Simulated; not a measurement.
# NaFeAs (P4/nmm): a series of runs, part 2 of 2

The steps go on from the part before.

## 3. Single point, PBE, collinear spin, ferromagnetic start

Input file input.yaml:

```yaml
crystal:
  lattice:
    - [3.87676772, 0.0, 0.0]
    - [0.0, 3.87676772, 0.0]
    - [0.0, 0.0, 7.32216623]
  atoms:
    - { symbol: As, position: [0.0, 0.5, 0.78628083] }
    - { symbol: As, position: [0.5, 0.0, 0.21371917] }
    - { symbol: Fe, position: [0.5, 0.5, 0.0], spin: 3.0 }
    - { symbol: Fe, position: [0.0, 0.0, 0.0], spin: 3.0 }
    - { symbol: Na, position: [0.5, 0.0, 0.6428157] }
    - { symbol: Na, position: [0.0, 0.5, 0.3571843] }
hamiltonian:
  xc: pbe
  pseudopotentials: { kind: paw }
magnetization:
  spin_polarized: true
kpoints:
  mp_grid: { grid: [7, 7, 4] }
scf:
  occupations: { method: gaussian, width: 0.014 }
output:
  forces: true
  stress: true
  eigenvalues: true
  write_density: true
  write_potential: true
  elf: true
  volumetric_format: npy
```

Potentials or basis: built-in PAW.

On the command line:

```bash
dft run input.yaml --threads 2 --pin off --max-ram 5632MiB --backend cpu --events-out ev --progress --plain --runs-dir out
```

Run time: 20 s. Hardware: 2 threads of Arm Neoverse V1, shared host; peak memory 0.57 GiB.

It converged, with:

```yaml
Free_energy: -21647.5449 eV
Pressure: -2.1 GPa
Largest_force: 0.464 eV/Å
Band_gap_on_the_k_mesh: none (metal or under the smearing width)
Net_moment: 4.54 μB per cell
Absolute_moment: 5.04 μB per cell
Site_moments: As -0.06; Fe +2.28; Na +0.01 μB
```

Forces on the atoms (eV/Å):
```
As   0.000  0.000  0.464
As   0.000  0.000 -0.464
Fe   0.000  0.000  0.000
Fe   0.000  0.000  0.000
Na   0.000  0.000  0.034
Na   0.000  0.000 -0.034
```

Stress tensor (GPa, compression positive):
```
-2.32  0.00  0.00
 0.00 -2.32  0.00
 0.00  0.00 -1.59
```

Levels at points of the mesh, in eV from the Fermi level:
Spin up:
```tsv
k point	band 39	band 40	band 41	band 42	band 43	band 44	band 45	band 46
(0.00, 0.00, 0.00)	-0.71	-0.71	-0.56	0.09	1.35	1.72	1.72	3.78
(0.00, 0.00, -0.50)	-1.53	-0.66	-0.66	-0.56	1.51	1.51	3.45	3.53
```
Spin down:
```csv
k point,band 35,band 36,band 37,band 38,band 39,band 40,band 41,band 42
"(0.00, 0.00, 0.00)",-1.65,-0.63,-0.09,0.61,0.95,0.95,1.32,1.40
"(0.00, 0.00, -0.50)",-1.61,-0.58,-0.09,-0.07,0.97,0.97,1.32,1.40
```

Caveat: only a ferromagnetic start was run, and an antiferromagnetic order may lie lower in energy.

## 4. Relaxation of cell and atoms, PBE+D3(BJ), collinear spin, ferromagnetic start

input.yaml: that of step 3 with these lines changed.

```diff
@@ -15,2 +15,3 @@
   pseudopotentials: { kind: paw }
+  dispersion: d3bj
 magnetization:
@@ -20,3 +21,3 @@
 scf:
-  occupations: { method: gaussian, width: 0.014 }
+  occupations: { method: fermi_dirac, width: 0.05 }
 output:
@@ -24,3 +25,2 @@
   stress: true
-  eigenvalues: true
   write_density: true
@@ -29 +29,5 @@
   volumetric_format: npy
+relax:
+  f_tol: 0.01
+  max_steps: 40
+  cell: { stress_tol: 0.05 }
```

Potentials or basis: built-in PAW.

On the command line:

```bash
dft run input.yaml --threads 2 --pin off --max-ram 5632MiB --backend cpu --events-out ev --progress --plain --runs-dir out
```

Standard output:

```text
Warning: RAYON_NUM_THREADS=2 ignored (pool sized by the plan → 2); use --threads N
Engine: dft, aarch64-unknown-linux-gnu
Pseudopotentials: kind: paw
Pseudopotential: As, paw, valence charge 15, recommended cutoff 420 eV (normal), As.paw
Pseudopotential: Fe, paw, valence charge 16, recommended cutoff 420 eV (normal), Fe.paw
Pseudopotential: Na, paw, valence charge 9, recommended cutoff 420 eV (normal), Na.paw
Functional definition: PBE
  parameter kappa = 0.804
  parameter beta = 0.06672455060314922
  exchange = pbe_x(kappa = kappa, mu = beta*pi^2/3)
  correlation = pbe_c(beta = beta)
[... 215 lines left out ...]
  k-point 29 ↓: bands = ["-75.3361", "-75.3347", "-41.5726", "-41.5670", "-41.5585", "-41.5572", "-41.4168", "-41.4102", "-41.3688", "-41.3673", "-24.6436", "-24.6435", "-24.6415", "-24.6415", "-24.6295", "-24.6295", "-24.6270", "-24.6270", "-24.6056", "-24.6056", "-13.5403", "-13.5398", "-13.5002", "-13.4964", "-13.4655", "-13.4626", "-0.0171", "0.0519", "5.6946", "5.7624", "7.2542", "7.4895", "8.0439", "8.2788", "9.0839", "9.2088", "9.2545", "9.3921", "10.7609", "10.9280", "11.1726", "11.1890", "12.1296", "12.1890", "14.2033", "14.8806", "15.7673", "16.2701", "16.4618", "16.9507", "17.3024", "17.6929"]
--- Relaxed structure (7 steps of the walk, 7 accepted, 1 SCFs on fresh bases) ---
  F+E_penalty+E_count = -21649.72622286 eV   max|allowed force component| = 2.465e-3 eV/Å   (the final SCF, on the basis selected at the relaxed cell)
  cell:  # Å, volume = 100.2818 Å³
    - [3.74518896055255, -4.216497024271137e-33, 0.0]
    - [-4.216497024271137e-33, 3.74518896055255, 0.0]
    - [0.0, 0.0, 7.149480201968896]
  atoms:
    - { symbol: As, position: [-7.775242672183011e-35, 0.5, 0.7955942584283598] }
    - { symbol: As, position: [0.5, 2.5486236379701387e-35, 0.2044057415716402] }
    - { symbol: Fe, position: [0.5, 0.5, 3.454995406643267e-19] }
    - { symbol: Fe, position: [2.2963487093385768e-34, 6.468587913629793e-37, 3.4549954066432676e-19] }
    - { symbol: Na, position: [0.5, -2.4192518796975354e-35, 0.640666573686911] }
    - { symbol: Na, position: [-1.119065709057954e-34, 0.5, 0.3593334263130891] }
```

Wall time 2 min (2 threads of Arm Neoverse V1, shared host); peak memory 0.59 GiB.

What came out:

* Free energy: -21649.7262 eV
* Relaxed volume: 16.71 Å³/atom
* Relaxed cell: a = 3.745 Å, b = 3.745 Å, c = 7.149 Å, α = 90.00°, β = 90.00°, γ = 90.00°
* Space group after relaxing (to 0.05 Å): P4/nmm (No. 129)
* Energy gained by relaxing: 40.7 meV/atom
* Ionic steps: 8
* Pressure after relaxing: 0.0 GPa
* Band gap on the k mesh: none (metal or under the smearing width)
* Net moment: 2.54 μB per cell
* Absolute moment: 2.90 μB per cell
* Site moments: As -0.05; Fe +1.26; Na +0.01 μB

Forces in eV/Å, atoms in the order of the input:
```
As   0.000  0.000  0.002
As   0.000  0.000 -0.002
Fe   0.000  0.000  0.000
Fe   0.000  0.000  0.000
Na   0.000  0.000  0.000
Na   0.000  0.000  0.000
```

Step by step:
| step | energy change (eV) | largest force (eV/Å) | volume (Å³) |
| --- | --- | --- | --- |
| 1 | 0.0000 | 0.4821 | 110.05 |
| 2 | -0.1584 | 0.4265 | 103.75 |
| 3 | -0.1785 | 0.2504 | 96.75 |
| 4 | -0.2424 | 0.0958 | 100.33 |
| 5 | -0.2456 | 0.0211 | 100.52 |
| 6 | -0.2462 | 0.0086 | 100.19 |
| 7 | -0.2462 | 0.0020 | 100.28 |
| 8 | -0.2443 | 0.0025 | 100.28 |

Final structure:
```
As Fe Na
1.0
     3.74519    0.00000    0.00000
     0.00000    3.74519    0.00000
     0.00000    0.00000    7.14948
As Fe Na
2 2 2
Direct
  0.00000 0.50000 0.79559
  0.50000 0.00000 0.20441
  0.50000 0.50000 0.00000
  0.00000 0.00000 0.00000
  0.50000 0.00000 0.64067
  0.00000 0.50000 0.35933
```

Caveat: the plane-wave basis is chosen anew once the cell has moved, so the energies of steps on either side of that aren't comparable; only a ferromagnetic start was run, and an antiferromagnetic order may lie lower in energy; pairwise dispersion overbinds metals, which lowers pressure and volume.

## 5. Relaxation of cell and atoms, PBE+D4, collinear spin, ferromagnetic start

input.yaml: that of step 4 with these lines changed.

```diff
@@ -15,3 +15,3 @@
   pseudopotentials: { kind: paw }
-  dispersion: d3bj
+  dispersion: d4
 magnetization:
@@ -25,6 +25,2 @@
   stress: true
-  write_density: true
-  write_potential: true
-  elf: true
-  volumetric_format: npy
 relax:
```

On the command line:

```bash
dft run input.yaml --threads 2 --pin off --max-ram 5632MiB --backend cpu --events-out ev --progress --plain --runs-dir out
```

It took 1.8 min on 2 threads of Arm Neoverse V1, shared host; peak memory 0.58 GiB.

The run converged. Its results:

```yaml
Free_energy: -21649.0246 eV
Relaxed_volume: 17.16 Å³/atom
Relaxed_cell: a = 3.756 Å, b = 3.756 Å, c = 7.295 Å, α = 90.00°, β = 90.00°, γ = 90.00°
Space_group_after_relaxing_to_0.05_Å: P4/nmm (No. 129)
Energy_gained_by_relaxing: 31.1 meV/atom
Ionic_steps: 8
Pressure_after_relaxing: 0.0 GPa
Largest_force_after_relaxing: 0.005 eV/Å
Net_moment: 2.57 μB per cell
Absolute_moment: 2.93 μB per cell
Site_moments: As -0.05; Fe +1.27; Na +0.01 μB
```

Forces on the atoms (eV/Å):
```
As   0.000  0.000  0.005
As   0.000  0.000 -0.005
Fe   0.000  0.000  0.000
Fe   0.000  0.000  0.000
Na   0.000  0.000 -0.003
Na   0.000  0.000  0.003
```

Step by step:
```csv
step,energy change (eV),largest force (eV/Å),volume (Å³)
1,0.0000,0.4925,110.05
2,-0.1069,0.3882,105.71
3,-0.1141,0.2087,99.03
4,-0.1788,0.2124,103.62
5,-0.1871,0.0530,103.24
6,-0.1879,0.0182,103.09
7,-0.1880,0.0045,102.94
8,-0.1867,0.0048,102.94
```

Final structure:
```cif
data_structure
_symmetry_space_group_name_H-M 'P 1'
_symmetry_Int_Tables_number 1
_cell_length_a 3.7563
_cell_length_b 3.7563
_cell_length_c 7.2954
_cell_angle_alpha 90.000
_cell_angle_beta 90.000
_cell_angle_gamma 90.000
_cell_volume 102.94
loop_
_atom_site_label
_atom_site_type_symbol
_atom_site_fract_x
_atom_site_fract_y
_atom_site_fract_z
_atom_site_occupancy
As1 As 0.00000 0.50000 0.79945 1
As2 As 0.50000 0.00000 0.20055 1
Fe1 Fe 0.50000 0.50000 0.00000 1
Fe2 Fe 0.00000 0.00000 0.00000 1
Na1 Na 0.50000 0.00000 0.64291 1
Na2 Na 0.00000 0.50000 0.35709 1
```

Caveat: the plane-wave basis is chosen anew once the cell has moved, so the energies of steps on either side of that aren't comparable; only a ferromagnetic start was run, and an antiferromagnetic order may lie lower in energy.

## 6. The runs side by side

| task | level | cell | smearing | gap on the mesh (eV) | pressure (GPa) | moment (μB) | relaxed volume (Å³/atom) | largest force (eV/Å) |
| --- | --- | --- | --- | --- | --- | --- | --- | --- |
| single point | PBE | as given | gaussian 0.013 eV | none | -2.1 | 4.54 | - | 0.46 |
| single point | PBE | as given | gaussian 0.014 eV | none | -2.1 | 4.54 | - | 0.46 |
| relaxation of cell and atoms | PBE+D3(BJ) | relaxed | fermi-dirac 0.05 eV | none | 0.0 | 2.54 | 16.71 | - |
| relaxation of cell and atoms | PBE+D4 | relaxed | fermi-dirac 0.05 eV | - | 0.0 | 2.57 | 17.16 | - |

Alike in all rows: potentials or basis built-in PAW; spin collinear, ferromagnetic start; k mesh 7 × 7 × 4; cutoff (eV) 420.

Caveats: only a ferromagnetic start was run, and an antiferromagnetic order may lie lower in energy; the plane-wave basis is chosen anew once the cell has moved, so the energies of steps on either side of that aren't comparable (some runs); pairwise dispersion overbinds metals, which lowers pressure and volume (some runs).

Absolute energies hang on the potentials; compare differences alone.
